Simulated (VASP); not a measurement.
**NbSn2: relaxation of cell and atoms with PBE**

The system is NbSn2.

```
Nb Sn
1.0
     0.00000    4.96224    9.65827
     2.85156    0.00000    9.65827
     2.85156    4.96224    0.00000
Nb Sn
4 8
Direct
  0.87699 0.87699 0.62301
  0.62301 0.62301 0.87699
  0.37301 0.37301 0.62699
  0.62699 0.62699 0.37301
  0.16740 0.16740 0.33260
  0.33260 0.33260 0.16740
  0.08260 0.08260 0.91740
  0.91740 0.91740 0.08260
  0.91870 0.58130 0.91870
  0.58130 0.91870 0.58130
  0.33130 0.66870 0.33130
  0.66870 0.33130 0.66870
```

| Item | Value |
| --- | --- |
| Program | VASP 6.6.1 |
| Task | relaxation of cell and atoms |
| Functional | PBE |
| Potentials or basis | VASP PAW PBE potentials, release 64 (Nb_sv, Sn_d) |
| Cutoff | 520 eV |
| k mesh | 6 × 6 × 6 |
| Occupations | gaussian, width 0.1 eV |
| Spin | no spin polarisation |
| Further INCAR settings | ALGO = Normal; EDIFF = 1e-07; IBRION = 2; POTIM = 0.3; EDIFFG = -0.005; NSW = 60; ISIF = 3 |

```
Relaxed volume                         : 22.79 Å³/atom
Relaxed cell                           : a = 10.857 Å, b = 10.068 Å, c = 5.725 Å, α = 81.88°, β = 66.65°, γ = 31.47°
Space group after relaxing (to 0.05 Å) : Fddd (No. 70)
Energy gained by relaxing              : 0.0 meV/atom
Ionic steps                            : 5
Pressure after relaxing                : 0.0 GPa
Largest force after relaxing           : 0.003 eV/Å
Band gap on the k mesh                 : none (metal or under the smearing width)
```

Forces in eV/Å, atoms in the order of the input:
```
Nb   0.000  0.000  0.000
Nb   0.000  0.000  0.000
Nb   0.000  0.000  0.000
Nb   0.000  0.000  0.000
Sn   0.000  0.000 -0.003
Sn   0.000  0.000  0.003
Sn   0.000  0.000  0.003
Sn   0.000  0.000 -0.003
Sn   0.000 -0.003  0.000
Sn   0.000  0.003  0.000
Sn   0.000  0.003  0.000
Sn   0.000 -0.003  0.000
```

Final structure:
```
Nb Sn
1.0
     0.00000    4.96379    9.65541
     2.85246    0.00000    9.65541
     2.85246    4.96379    0.00000
Nb Sn
4 8
Direct
  0.87701 0.87701 0.62299
  0.62299 0.62299 0.87701
  0.37299 0.37299 0.62701
  0.62701 0.62701 0.37299
  0.16737 0.16737 0.33263
  0.33263 0.33263 0.16737
  0.08263 0.08263 0.91737
  0.91737 0.91737 0.08263
  0.91860 0.58140 0.91860
  0.58140 0.91860 0.58140
  0.33140 0.66860 0.33140
  0.66860 0.33140 0.66860
```

Levels at points of the mesh, in eV from the Fermi level:
```tsv
k point	band 79	band 80	band 81	band 82	band 83	band 84	band 85	band 86
(0.00, 0.00, 0.00)	-1.10	-1.10	-1.02	-0.99	-0.42	-0.35	0.65	0.65
(0.50, 0.00, 0.00)	-0.69	-0.55	-0.12	0.15	0.46	0.65	0.80	1.28
(0.50, 0.50, 0.00)	-1.18	-1.18	-0.62	-0.62	-0.28	-0.28	0.65	0.65
(0.50, 0.00, 0.50)	-0.42	-0.42	0.15	0.15	0.34	0.34	1.13	1.13
(0.00, 0.50, 0.50)	-0.54	-0.54	-0.29	-0.29	0.48	0.48	0.71	0.71
```

Wall time 37 min on 4 MPI ranks on Intel(R) Xeon(R) Platinum 8488C (Sapphire Rapids), on a shared host, peak memory 1.3 GiB a rank.
